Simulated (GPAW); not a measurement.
# BW (Cmcm) in GPAW: equation of state

How stiff is BW in PBE, and what volume does it want? The cell is scaled to several volumes.

Program: GPAW 26.7.0. These are calculated values, not measurements. Logs are shortened: lines on timing, memory, paths and dates and some standing lists are left out, and cuts for length are marked. The log counts tension as positive stress, the text compression.

**1. Starting point**

Symmetry: Cmcm, No. 63, orthorhombic system. The conventional cell has a = 3.162 Å, b = 8.482 Å, c = 3.095 Å, α = 90.00°, β = 90.00°, γ = 90.00°. Around W (site symmetry m2m) lie 7 B at 2.32 to 2.50 Å. B (site symmetry m2m) has 2 B at 1.86 Å as nearest neighbours.

The cell comes from a database or a generator and needn't be the stable form of this composition.

**2. Equation of state, PBE**

The input, run.py:

```python
from ase import Atoms
from ase.eos import EquationOfState
from ase.io import Trajectory
from ase.units import GPa
from ase.parallel import parprint
from gpaw import GPAW, PW

atoms = Atoms(['W', 'W', 'B', 'B'],
              cell=[[1.58090606, -4.24111568, 0.0],
                    [1.58090606, 4.24111568, 0.0],
                    [0.0, 0.0, 3.0951265]],
              scaled_positions=[[0.14461477, 0.85538523, 0.25],
                                [0.85538523, 0.14461477, 0.75],
                                [0.43897816, 0.56102184, 0.25],
                                [0.56102184, 0.43897816, 0.75]],
              pbc=True)

traj = Trajectory('eos.traj', 'w')
volumes, energies = [], []
for x in [0.94, 0.96, 0.98, 1.0, 1.02, 1.04, 1.06]:
    a = atoms.copy()
    a.set_cell(atoms.cell * x**(1 / 3), scale_atoms=True)
    calc = GPAW(mode=PW(800),
                xc='PBE',
                kpts={'size': (9, 9, 9), 'gamma': True},
                occupations={'name': 'fermi-dirac', 'width': 0.05},
                nbands=33,
                convergence={'density': 1e-05, 'energy': 1e-05},
                maxiter=150,
                txt=f'eos-{x:.2f}.txt')
    a.calc = calc
    energies.append(a.get_potential_energy(force_consistent=True))
    volumes.append(a.get_volume())
    p = -a.get_stress()[:3].mean() / GPa
    calc.write(f'eos-{x:.2f}.gpw')
    traj.write(a)
    parprint(f'{x:.2f} {volumes[-1]:10.4f} A^3 {energies[-1]:14.6f} eV {p:9.3f} GPa', flush=True)

v0, e0, B = EquationOfState(volumes, energies, eos='birchmurnaghan').fit()
parprint(f'V0 = {v0:.4f} A^3, E0 = {e0:.6f} eV, B0 = {B / GPa:.2f} GPa')
```

Potentials or basis: GPAW PAW data sets (gpaw-data 1.2.1), pw.

Launch:

```console
OMP_NUM_THREADS=1 mpirun -n 4 gpaw python run.py
```

The log of the run:

```text
__  _  _
 | _ |_)|_||  |
 |__||  | ||/\| - 26.7.0

Input parameters:
  mode=PW(ecut=800.0),
  convergence={'density': 1e-05, 'energy': 1e-05},
  kpts=MonkhorstPack(size=(9, 9, 9), gamma=True),
  maxiter=150,
  nbands=33,
  occupations=Occupations(name='fermi-dirac', width=0.05),
  xc=XC(name='PBE')

Diagonalizing LCAO Hamiltonian
Converting LCAO to pw mode

         B W
       W B

Atoms  # Å, Bohr magnetons
|   | symbol |        x |         y |        z |    initial magnetic moments |
|---|--------|----------|-----------|----------|-----------------------------|
| 0 |      W | 1.548634 |  2.952923 | 0.757986 | ( 0.0000,  0.0000,  0.0000) |
| 1 |      W | 1.548634 | -2.952923 | 2.273957 | ( 0.0000,  0.0000,  0.0000) |
| 2 |      B | 1.548634 |  0.507035 | 0.757986 | ( 0.0000,  0.0000,  0.0000) |
| 3 |      B | 1.548634 | -0.507035 | 2.273957 | ( 0.0000,  0.0000,  0.0000) |

Unit cell  # Å
| periodic |        x |         y |        z |  lengths |     angles |
|----------|----------|-----------|----------|----------|------------|
|      yes | 1.548634 | -4.154538 | 0.000000 | 4.433785 |  90.000000 |
|      yes | 1.548634 |  4.154538 | 0.000000 | 4.433785 |  90.000000 |
|      yes | 0.000000 |  0.000000 | 3.031943 | 3.031943 | 139.113404 |

Number of symmetries: 4
Symmetry operations  # r_c * U_cc + t_c -> r_c
|   | kind |            matrix            |
|---|------|------------------------------|
| 0 |  E   |  1, 0, 0,  0, 1, 0,  0, 0, 1 |
| 1 |  C2  |  0, 1, 0,  1, 0, 0,  0, 0,-1 |
| 2 |  σ   |  0,-1, 0, -1, 0, 0,  0, 0, 1 |
| 3 |  i   | -1, 0, 0,  0,-1, 0,  0, 0,-1 |

BZ-sampling:
  Number of BZ points: 729
  Number of IBZ points: 205

  Monkhorst-Pack size: [9, 9, 9]
  Monkhorst-Pack shift: [0, 0, 0]

K-points  # in reciprocal-cell coordinates
|     |                                coordinates |     weight |
|-----|--------------------------------------------|------------|
|   0 | (  0.00000000,   0.00000000,   0.00000000) | 0.00137174 |
|   1 | (  0.00000000,   0.00000000,   0.11111111) | 0.00274348 |
|   2 | (  0.00000000,   0.00000000,   0.22222222) | 0.00274348 |
|   3 | (  0.00000000,   0.00000000,   0.33333333) | 0.00274348 |
|   4 | (  0.00000000,   0.00000000,   0.44444444) | 0.00274348 |
|   5 | (  0.11111111,  -0.11111111,  -0.44444444) | 0.00274348 |
|   6 | (  0.11111111,  -0.11111111,  -0.33333333) | 0.00274348 |
|   7 | (  0.11111111,  -0.11111111,  -0.22222222) | 0.00274348 |
|   8 | (  0.11111111,  -0.11111111,  -0.11111111) | 0.00274348 |
|   9 | (  0.11111111,  -0.11111111,   0.00000000) | 0.00274348 |
| ... |                                            |            |
| 204 | (  0.44444444,   0.44444444,   0.44444444) | 0.00548697 |

Plane wave coefficients: 2021
Cutoff: 800.0 eV

Spin-components: 1 (collinear spins)
Bands:           33
Projectors:      22
Spin-degeneracy: 2
Datatype:        complex128

Parallelization:
  kpt:    4
  domain: 1
  band:   1

Density:
  Valence electrons: 34.0
  Components: 1
  Grid points: [30 30 20]
  Charge: 0.0  # |e|

Potential:
  Grid points: [30 30 20]

species:
  W:
    name:    Tungsten
    Z:       74.0
    valence: 14
    core:    60
    charge:  0.0  # [|e|]
    compensation charges:
      type: gauss
      rc: 0.40  # [Å]
      lmax: 2
    cutoffs:
      filter: 2.36  # [Å]
      core: 3.02  # [Å]
    projectors
    | kind |    occ | energy [eV] | rcut [Å] |
    |------|--------|-------------|----------|
    |   5s |  2.000 |     -78.830 |    1.344 |
    |   6s |  2.000 |      -5.697 |    1.344 |
    |   5p |  6.000 |     -43.233 |    1.355 |
    |   6p |  0.000 |      -1.367 |    1.355 |
    |   5d |  4.000 |      -4.494 |    1.228 |
    |    d |        |      22.717 |    1.228 |

    Using partial waves for W as LCAO basis

  B:
    name:    Boron
    Z:       5.0
    valence: 3
    core:    2
    charge:  0.0  # [|e|]
    compensation charges:
      type: gauss
      rc: 0.20  # [Å]
      lmax: 2
    cutoffs:
      filter: 1.14  # [Å]
      core: 1.38  # [Å]
    projectors
    | kind |    occ | energy [eV] | rcut [Å] |
    |------|--------|-------------|----------|
    |   2s |  2.000 |      -9.443 |    0.635 |
    |   2p |  1.000 |      -3.606 |    0.635 |
    |    s |        |      17.768 |    0.635 |
    |    p |        |      23.605 |    0.635 |
    |    d |        |       0.000 |    0.635 |

    Using partial waves for B as LCAO basis

Reference energy: -878882.322445  # eV

eigensolver:
  PPCG
  Converge bands: occupied
  niter=2

density mixing:
  MSR1-Mixer
  Pratt-step length: 0.05
  Maximum mixing coefficient: 0.75
  Old densities: 10
  SVD Regularization: 0.005
  Good broyden scale: 1.0
  Trust region scale: 1.0
  Backstep threshold: 4.0
  History deletion threshold: 6.0
  Fourier metric: weight=20.0, sigma=0.015

occupation numbers:
  Fermi-Dirac:
    width: 0.0500  # eV

poisson solver:
  ecut: 6400.0  # eV

xc functional:
  name: PBE with 2 nearest neighbor stencil

convergence criteria:
- Maximum integral of absolute [dens]ity change: 1e-05 electrons / valence electron
- Maximum [total energy] change in last 3 cyles: 1e-05 eV / valence electron
- Maximum integral of absolute [eigenst]ate change: 4e-08 eV^2 / valence electron
maximum number of iterations: 150

SCF iterations
|iter     | |      energy | eigst |  dens |
|---------|-|-------------|-------|-------|
|iter:   1| |  -39.544596 | +0.15 |       |
|iter:   2| |  -39.035879 | -2.49 | -1.07 |
|iter:   3| |  -37.757547 | -1.59 | -1.13 |
|iter:   4| |  -37.779929 | -3.26 | -1.87 |
|iter:   5| |  -37.791889 | -3.83 | -2.15 |
|iter:   6| |  -37.792201 | -4.76 | -2.75 |
|iter:   7| |  -37.792208c| -6.53 | -3.66 |
|iter:   8| |  -37.792208c| -7.91c| -4.25 |
|iter:   9| |  -37.792208c| -7.66c| -4.76 |
|iter:  10| |  -37.792208c| -8.64c| -5.71c|

Converged in 10 steps
Energy contributions relative to reference atoms: (reference = -878882.322445)

Energy contributions:
  Kinetic:          57.495955
  Coulomb:         -52.518264
  Zero:              0.001262
  External:          0.000000
  Xc:              -42.765694
  Entropy:          -0.010933
  Spinorbit:         0.000000
  ----------------------------
  Free energy:     -37.797675
  Extrapolated:    -37.792208

dipole moment: (0.000006, -0.000000, 0.000006)  # |e|*Ang

Fermi level: 16.529
Eigenvalues  # (at kpt = [0.000, 0.000, 0.000])
| band index |      eig [eV] | occ [0-2] |
|------------|---------------|-----------|
|          0 |       -57.878 |     2.000 |
|        ... |               |           |
|         10 |        10.551 |     2.000 |
|         11 |        11.250 |     2.000 |
|         12 |        11.511 |     2.000 |
|         13 |        11.651 |     2.000 |
|         14 |        13.503 |     2.000 |
|         15 |        15.114 |     2.000 |
[... 8 lines left out ...]
|         24 |        24.341 |     0.000 |
|         25 |        24.605 |     0.000 |
|        ... |               |           |
|         32 |        35.324 |     0.000 |

No gap
No difference between direct/indirect transitions

Stress tensor  # eV/Ang^3
|         x |         y |         z |
|-----------|-----------|-----------|
| -0.180907 | -0.000000 |  0.000000 |
| -0.000000 | -0.182676 |  0.000000 |
|  0.000000 |  0.000000 | -0.176061 |

# Writing to eos-0.94.gpw (mode='')
```

Run time: 10 min. Hardware: 4 MPI ranks of Intel Xeon Platinum 8259CL at 2.50GHz (Skylake/Cascade Lake), shared host; peak memory 0.56 GiB.

What came out:

```
Equilibrium volume                        : 10.49 Å³/atom
Bulk modulus at fixed shape and positions : 344 GPa
Pressure derivative of the bulk modulus   : 4.2
```

Energy against volume, from the lowest point:
| volume (Å³/atom) | energy (meV/atom) |
| --- | --- |
| 9.754 | 61.32 |
| 9.961 | 29.91 |
| 10.169 | 9.95 |
| 10.376 | 0.32 |
| 10.584 | 0.00 |
| 10.791 | 8.09 |
| 10.999 | 23.78 |

Caveat: the cell was scaled at fixed shape and fractional positions, which overstates the stiffness of a crystal with free parameters, most of all of layers and chains. The run has no spin-orbit coupling, so splittings on W are missing.
